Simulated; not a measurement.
# ZrSeS (P3m1): notebook

Runs on ZrSeS. Level: PBEsol. Tasks: single point, equation of state.

Program: an electronic-structure code. These are calculated values, not measurements. Logs are shortened: lines on timing, memory, paths and dates and some standing lists are left out, and cuts for length are marked.

## 1. The structure

It takes space group P3m1 (No. 156, trigonal). The conventional cell has a = 3.750 Å, b = 3.750 Å, c = 6.235 Å, α = 90.00°, β = 90.00°, γ = 120.00°. Around Zr (site symmetry 3m) lie 3 S at 2.57 Å and 3 Se at 2.70 Å. Se (site symmetry 3m) is surrounded by 3 Zr at 2.70 Å. S (site symmetry 3m) is surrounded by 3 Zr at 2.57 Å.

The cell comes from a database or a generator and needn't be the stable form of this composition.

## 2. Single point, PBEsol, 23.79 Å³/atom (volume scaled by 0.94)

Input file input.yaml:

```yaml
crystal:
  lattice:
    - [3.673471255, 0.0, 0.0]
    - [-1.8367356275, 3.1813194269, 0.0]
    - [0.0, 0.0, 6.1075439383]
  atoms:
    - { symbol: Zr, position: [0.0, 0.0, 0.01250955] }
    - { symbol: Se, position: [0.6666666667, 0.3333333333, 0.75337843] }
    - { symbol: S, position: [0.3333333333, 0.6666666667, 0.23411203] }
hamiltonian:
  xc: pbesol
  pseudopotentials: { kind: paw }
kpoints:
  mp_grid: { grid: [8, 8, 5] }
scf:
  occupations: { method: fermi_dirac, width: 0.05 }
output:
  forces: true
  stress: true
  eigenvalues: true
```

Potentials or basis: built-in PAW.

Command:

```
> dft run input.yaml --threads 2 --pin off --max-ram 5632MiB --backend cpu --events-out ev --progress --plain --runs-dir out
```

The program printed:

```text
Warning: RAYON_NUM_THREADS=2 ignored (pool sized by the plan → 2); use --threads N
Engine: dft, aarch64-unknown-linux-gnu
Pseudopotentials: kind: paw
Pseudopotential: Zr, paw, valence charge 12, recommended cutoff 420 eV (normal), Zr.paw
Pseudopotential: Se, paw, valence charge 16, recommended cutoff 420 eV (normal), Se.paw
Pseudopotential: S, paw, valence charge 6, recommended cutoff 420 eV (normal), S.paw
Functional definition: PBEsol
  exchange = pbesol_x
  correlation = pbesol_c
Crystal: 3 atoms, lattice volume = 71.376 Å³
Basis set: ecut = 420 eV, 1377 PW (Γ), exchange–correlation on 50×50×90 points (8 copies of the dense FFT grid, shifted against one another)
Bands: 21, of which v1, the nominal top of the filled ones, is band 17 counted from 1 (16 counted from 0)
Symmetry: 6 space group operations
Space group: P3m1 (ITA 156), of the structure as read, at distance tolerance 4.1e-5 Å
k-points: 40 of 320 (time reversal used)
Non-local potential: Zr, projectors of the file, l = 0: 3, l = 1: 2, l = 2: 2, l = 3: 2
Non-local potential: Se, projectors of the file, l = 0: 2, l = 1: 2, l = 2: 3, l = 3: 1
Non-local potential: S, projectors of the file, l = 0: 2, l = 1: 2, l = 2: 2
PAW form: soft (Blöchl's): semilocal exchange-correlation on the pseudo side does not see the compensation charge
PAW frozen core: Zr, regenerated for the run's functional, and the local potential with it (the file was generated under x = pbe(κ = 0.804, μ = 0.2195149727645171), c = pbe(β = 0.06672455060314922))
PAW frozen core: Se, regenerated for the run's functional, and the local potential with it (the file was generated under x = pbe(κ = 0.804, μ = 0.2195149727645171), c = pbe(β = 0.06672455060314922))
PAW frozen core: S, regenerated for the run's functional, and the local potential with it (the file was generated under x = pbe(κ = 0.804, μ = 0.2195149727645171), c = pbe(β = 0.06672455060314922))
PAW one-centre angular grid: Zr, 590 points (default); XC on 64 Gauss nodes
PAW one-centre angular grid: Se, 590 points (default); XC on 64 Gauss nodes
PAW one-centre angular grid: S, 110 points (default); XC on 64 Gauss nodes
Initial density: superposition of atomic densities (neutral atoms: chi_scale 0, normalization atom), corrected by the library's trained network
Initial wavefunctions: pseudopotential atomic-orbital guess
Functional: x = pbesol(κ = 0.804, μ = 0.12345679012345678), c = pbesol(β = 0.046)
SCF iter   1: F=—  HF=-10442.094660 eV  |F-HF|=—  |Δ(HF+E_count)|=         —  Δρ=4.43e-3  dr2=3.04e-2  ethr=1.77e-3  ⟨swp⟩=5.4  Hψ=3942  notcnv=0
preconditioner: auto → Resta (q_TF=auto, 2.411 Å⁻¹)  ε∞=6.1  [insulator: Δε(μ)=0.540 eV  Ē_g=7.789 eV  σ=0.050 eV  W_gap=0.99  n_scr=22 (ndim 8)  ℏωp=17.6 eV  f_vac=0.052  D(μ)=0.01/eV (n_scr^D=0)  ε∞_Penn≈6.1]
SCF iter   2: F=—  HF=-10442.088378 eV  |F-HF|=—  |Δ(HF+E_count)|=   6.28e-3  Δρ=1.59e-3  dr2=2.30e-3  ethr=8.93e-5  ⟨swp⟩=1.6  Hψ=1187  notcnv=0
SCF iter   3: F=—  HF=-10442.088169 eV  |F-HF|=—  |Δ(HF+E_count)|=   2.09e-4  Δρ=7.27e-4  dr2=3.93e-4  ethr=6.77e-6  ⟨swp⟩=2.0  Hψ=984  notcnv=0
SCF iter   4: F=—  HF=-10442.088206 eV  |F-HF|=—  |Δ(HF+E_count)|=   3.72e-5  Δρ=1.69e-4  dr2=2.74e-5  ethr=1.16e-6  ⟨swp⟩=2.0  Hψ=1128  notcnv=0
SCF iter   5: F=—  HF=-10442.088208 eV  |F-HF|=—  |Δ(HF+E_count)|=   1.64e-6  Δρ=5.68e-5  dr2=3.20e-6  ethr=8.05e-8  ⟨swp⟩=2.0  Hψ=1479  notcnv=0
SCF iter   6: F=—  HF=-10442.088210 eV  |F-HF|=—  |Δ(HF+E_count)|=   1.99e-6  Δρ=2.24e-5  dr2=4.54e-7  ethr=9.41e-9  ⟨swp⟩=2.0  Hψ=1480  notcnv=0
SCF iter   7: F=-10442.088211 eV  HF=-10442.088211 eV  |F-HF|=4.69e-8  |Δ(HF+E_count)|=   6.82e-7  Δρ=5.39e-6  dr2=3.71e-8  ethr=2.94e-10  ⟨swp⟩=5.7  Hψ=3406  notcnv=0
SCF 1 converged in 7 iterations: F = -10442.088211 eV  dr2 = 3.71e-8
SCF converged after 7 iterations
Free energy (F): -10442.088211 eV
Harris-Foulkes:  -10442.088211 eV  (|F-HF|=4.69e-8)
Internal energy: -10442.088111 eV  (E = F + TS)
E sigma→0 (E₀):  -10442.088161 eV
Entropy (-TS):   -0.000099 eV (-0.033 meV/atom)
Fermi energy:    8.406271 eV
--- Per-component energies (eV) ---
  E_band       = -531.435293
  E_kinetic    = 561.222349
  E_local      = -3939.410089  (includes V_loc(G=0)·N_el)
  E_nonlocal   = -484.801398
  E_hartree    = 1788.388068
  E_xc         = -361.752220
  E_vxc        = -378.130096  (∫ρ·V_xc dr)
  E_paw        = -5351.088493  (= ΣΔE_a)
  E_vpaw       = 132.903728  (= ΣTr[D̂ρ^β])
  E_aug_tail   = -0.000567  (compensation charges beyond the density's cutoff)
  E_ewald      = -2655.881881
  E_core_change = 1.236120  (= ΣΔE_core)
  E_smearing   = -0.000099  (= −TS)
  E_closure    = 0.000000  (closes the sum)
  Σ components = -10442.088211   (vs F -10442.088211, Δ=0.00e0)
--- Forces (eV/Å), atoms counted from 1 ---
  atom   1  Zr     0.00000000     0.00000000     0.11231159
  atom   2  Se     0.00000000    -0.00000000    -0.64710925
  atom   3  S      0.00000000     0.00000000     0.53479726
  max |Σ_I F_I| component: 4.05e-7 eV/Å
--- Stress (GPa, compression-positive) ---
        2.610062       0.000000       0.000000
        0.000000       2.610062      -0.000000
        0.000000      -0.000000       3.519367
  P = ⅓ Tr σ = 2.9132 GPa (29.132 kbar)
--- Band table (eV; the first three rows and the last of 40) ---
  k-point 0: bands = ["-40.8857", "-38.5729", "-38.5729", "-38.5644", "-38.5644", "-38.5599", "-19.0219", "-18.8666", "-18.8666", "-5.0966", "-3.6510", "3.3218", "5.0115", "5.0115", "7.8761", "8.1408", "8.1408", "9.3304", "9.3304", "10.0877", "12.9884"]
  k-point 1: bands = ["-40.8857", "-38.5729", "-38.5729", "-38.5644", "-38.5644", "-38.5599", "-19.0221", "-18.8666", "-18.8666", "-5.0345", "-3.7534", "3.5828", "5.0207", "5.0207", "7.2642", "8.1003", "8.1003", "9.3215", "9.3215", "10.3140", "13.1018"]
  k-point 2: bands = ["-40.8857", "-38.5729", "-38.5729", "-38.5644", "-38.5644", "-38.5599", "-19.0223", "-18.8666", "-18.8666", "-4.9101", "-3.9404", "4.1614", "5.0358", "5.0358", "6.2979", "8.0364", "8.0364", "9.3068", "9.3068", "10.4987", "13.2959"]
  k-point 39: bands = ["-40.8656", "-38.5724", "-38.5706", "-38.5645", "-38.5640", "-38.5593", "-19.0930", "-19.0153", "-18.9492", "-3.8713", "-3.6413", "3.9052", "4.3099", "4.9670", "5.7142", "5.9659", "6.3702", "9.8352", "10.7097", "10.9345", "12.9130"]
```

Wall time 3.1 s (2 threads of Arm Neoverse V2, shared host); peak memory 0.39 GiB.

What came out:

| Item | Value |
| --- | --- |
| Free energy | -10442.0882 eV |
| Pressure | 2.9 GPa |
| Largest force | 0.647 eV/Å |
| Band gap on the k mesh | 0.56 eV, indirect (least direct gap 1.19 eV) |

Caveat: odd divisions of the mesh miss points on the zone boundary, where band edges often lie, so the gap on the mesh can be too wide; this functional lacks dispersion, which binds the layers, so the pressure and a relaxed spacing across them are unreliable; the PAW data sets come from PBE, with cores solved anew for the run's functional, which leaves a small shift of forces and pressure.

## 3. Single point, PBEsol, 24.30 Å³/atom (volume scaled by 0.96)

Changes to input.yaml since step 2:

```diff
@@ -2,5 +2,5 @@
   lattice:
-    - [3.673471255, 0.0, 0.0]
-    - [-1.8367356275, 3.1813194269, 0.0]
-    - [0.0, 0.0, 6.1075439383]
+    - [3.6993416233, 0.0, 0.0]
+    - [-1.8496708116, 3.203723823, 0.0]
+    - [0.0, 0.0, 6.1505562282]
   atoms:
@@ -20 +20,5 @@
   eigenvalues: true
+  write_density: true
+  write_potential: true
+  elf: true
+  volumetric_format: npy
```

Potentials or basis: built-in PAW.

Command:

```
> dft run input.yaml --threads 2 --pin off --max-ram 5632MiB --backend cpu --events-out ev --progress --plain --runs-dir out
```

Run time: 4.7 s. Hardware: 2 threads of Arm Neoverse V2, shared host; peak memory 0.4 GiB.

It converged, with:

- Free energy: -10442.1063 eV
- Pressure: 0.9 GPa
- Largest force: 0.383 eV/Å
- Band gap on the k mesh: 0.59 eV, indirect (least direct gap 1.20 eV)

Caveat: odd divisions of the mesh miss points on the zone boundary, where band edges often lie, so the gap on the mesh can be too wide; this functional lacks dispersion, which binds the layers, so the pressure and a relaxed spacing across them are unreliable; the PAW data sets come from PBE, with cores solved anew for the run's functional, which leaves a small shift of forces and pressure.

## 4. Single point, PBEsol, 24.80 Å³/atom (volume scaled by 0.98)

Changes to input.yaml since step 3:

```diff
@@ -2,5 +2,5 @@
   lattice:
-    - [3.6993416233, 0.0, 0.0]
-    - [-1.8496708116, 3.203723823, 0.0]
-    - [0.0, 0.0, 6.1505562282]
+    - [3.7248551304, 0.0, 0.0]
+    - [-1.8624275651, 3.2258191683, 0.0]
+    - [0.0, 0.0, 6.1929751978]
   atoms:
```

Command:

```
> dft run input.yaml --threads 2 --pin off --max-ram 5632MiB --backend cpu --events-out ev --progress --plain --runs-dir out
```

Wall time 4.7 s (2 threads of Arm Neoverse V2, shared host); peak memory 0.41 GiB.

It converged, with:

- Free energy: -10442.1066 eV
- Pressure: -0.8 GPa
- Largest force: 0.139 eV/Å
- Band gap on the k mesh: 0.62 eV, indirect (least direct gap 1.21 eV)

Caveat: odd divisions of the mesh miss points on the zone boundary, where band edges often lie, so the gap on the mesh can be too wide; this functional lacks dispersion, which binds the layers, so the pressure and a relaxed spacing across them are unreliable; the PAW data sets come from PBE, with cores solved anew for the run's functional, which leaves a small shift of forces and pressure.

## 5. Single point, PBEsol, 25.31 Å³/atom

Changes to input.yaml since step 4:

```diff
@@ -2,5 +2,5 @@
   lattice:
-    - [3.7248551304, 0.0, 0.0]
-    - [-1.8624275651, 3.2258191683, 0.0]
-    - [0.0, 0.0, 6.1929751978]
+    - [3.7500238339, 0.0, 0.0]
+    - [-1.8750119169, 3.2476159049, 0.0]
+    - [0.0, 0.0, 6.2348208942]
   atoms:
@@ -20,5 +20 @@
   eigenvalues: true
-  write_density: true
-  write_potential: true
-  elf: true
-  volumetric_format: npy
```

Command:

```
> dft run input.yaml --threads 2 --pin off --max-ram 5632MiB --backend cpu --events-out ev --progress --plain --runs-dir out
```

Run time: 3.3 s. Hardware: 2 threads of Arm Neoverse V2, shared host; peak memory 0.4 GiB.

Results (log left out):

| Quantity | Value |
| --- | --- |
| Free energy | -10442.0909 eV |
| Pressure | -2.4 GPa |
| Largest force | 0.178 eV/Å |
| Band gap on the k mesh | 0.65 eV, indirect (least direct gap 1.22 eV) |

Caveat: odd divisions of the mesh miss points on the zone boundary, where band edges often lie, so the gap on the mesh can be too wide; this functional lacks dispersion, which binds the layers, so the pressure and a relaxed spacing across them are unreliable; the PAW data sets come from PBE, with cores solved anew for the run's functional, which leaves a small shift of forces and pressure.

## 6. Single point, PBEsol, 25.82 Å³/atom (volume scaled by 1.02)

Changes to input.yaml since step 5:

```diff
@@ -2,5 +2,5 @@
   lattice:
-    - [3.7500238339, 0.0, 0.0]
-    - [-1.8750119169, 3.2476159049, 0.0]
-    - [0.0, 0.0, 6.2348208942]
+    - [3.7748591526, 0.0, 0.0]
+    - [-1.8874295762, 3.2691239218, 0.0]
+    - [0.0, 0.0, 6.2761123021]
   atoms:
```

Potentials or basis: built-in PAW.

Command:

```
> dft run input.yaml --threads 2 --pin off --max-ram 5632MiB --backend cpu --events-out ev --progress --plain --runs-dir out
```

Run time: 3.4 s. Hardware: 2 threads of Arm Neoverse V2, shared host; peak memory 0.4 GiB.

Results (log left out):

```yaml
Free_energy: -10442.0607 eV
Pressure: -3.9 GPa
Largest_force: 0.382 eV/Å
Band_gap_on_the_k_mesh: 0.67 eV, indirect (least direct gap 1.22 eV)
```

Caveat: odd divisions of the mesh miss points on the zone boundary, where band edges often lie, so the gap on the mesh can be too wide; this functional lacks dispersion, which binds the layers, so the pressure and a relaxed spacing across them are unreliable; the PAW data sets come from PBE, with cores solved anew for the run's functional, which leaves a small shift of forces and pressure.

## 7. Single point, PBEsol, 26.32 Å³/atom (volume scaled by 1.04)

Changes to input.yaml since step 6:

```diff
@@ -2,5 +2,5 @@
   lattice:
-    - [3.7748591526, 0.0, 0.0]
-    - [-1.8874295762, 3.2691239218, 0.0]
-    - [0.0, 0.0, 6.2761123021]
+    - [3.7993719119, 0.0, 0.0]
+    - [-1.8996859559, 3.290352594, 0.0]
+    - [0.0, 0.0, 6.3168674201]
   atoms:
```

Command:

```
> dft run input.yaml --threads 2 --pin off --max-ram 5632MiB --backend cpu --events-out ev --progress --plain --runs-dir out
```

It took 3.4 s on 2 threads of Arm Neoverse V2, shared host; peak memory 0.4 GiB.

The run converged. Its results:

| Quantity | Value |
| --- | --- |
| Free energy | -10442.0176 eV |
| Pressure | -5.2 GPa |
| Largest force | 0.572 eV/Å |
| Band gap on the k mesh | 0.69 eV, indirect (least direct gap 1.23 eV) |

Caveat: odd divisions of the mesh miss points on the zone boundary, where band edges often lie, so the gap on the mesh can be too wide; this functional lacks dispersion, which binds the layers, so the pressure and a relaxed spacing across them are unreliable; the PAW data sets come from PBE, with cores solved anew for the run's functional, which leaves a small shift of forces and pressure.

## 8. Single point, PBEsol, 26.83 Å³/atom (volume scaled by 1.06)

Changes to input.yaml since step 7:

```diff
@@ -2,5 +2,5 @@
   lattice:
-    - [3.7993719119, 0.0, 0.0]
-    - [-1.8996859559, 3.290352594, 0.0]
-    - [0.0, 0.0, 6.3168674201]
+    - [3.8235723854, 0.0, 0.0]
+    - [-1.9117861927, 3.3113108189, 0.0]
+    - [0.0, 0.0, 6.3571033292]
   atoms:
@@ -20 +20,5 @@
   eigenvalues: true
+  write_density: true
+  write_potential: true
+  elf: true
+  volumetric_format: npy
```

Command:

```
> dft run input.yaml --threads 2 --pin off --max-ram 5632MiB --backend cpu --events-out ev --progress --plain --runs-dir out
```

Run time: 5.1 s. Hardware: 2 threads of Arm Neoverse V2, shared host; peak memory 0.41 GiB.

Results (log left out):

| Property | Result |
| --- | --- |
| Free energy | -10441.9628 eV |
| Pressure | -6.4 GPa |
| Largest force | 0.749 eV/Å |
| Band gap on the k mesh | 0.71 eV, indirect (least direct gap 1.23 eV) |

Caveat: odd divisions of the mesh miss points on the zone boundary, where band edges often lie, so the gap on the mesh can be too wide; this functional lacks dispersion, which binds the layers, so the pressure and a relaxed spacing across them are unreliable; the PAW data sets come from PBE, with cores solved anew for the run's functional, which leaves a small shift of forces and pressure.

## 9. Equation of state, PBEsol

Potentials or basis: built-in PAW.

This step only gathers the single runs of the series.

What came out:

| Property | Result |
| --- | --- |
| Equilibrium volume | 24.56 Å³/atom |
| Bulk modulus at fixed shape and positions | 86 GPa |
| Pressure derivative of the bulk modulus | 4.1 |

Energy against volume, from the lowest point:
```tsv
volume (Å³/atom)	energy (meV/atom)
23.792	6.13
24.298	0.10
24.804	0.00
25.311	5.24
25.817	15.29
26.323	29.67
26.829	47.94
```

Caveat: the cell was scaled at fixed shape and fractional positions, which overstates the stiffness of a crystal with free parameters, most of all of layers and chains; this functional lacks dispersion, which binds the layers, so the pressure and a relaxed spacing across them are unreliable.
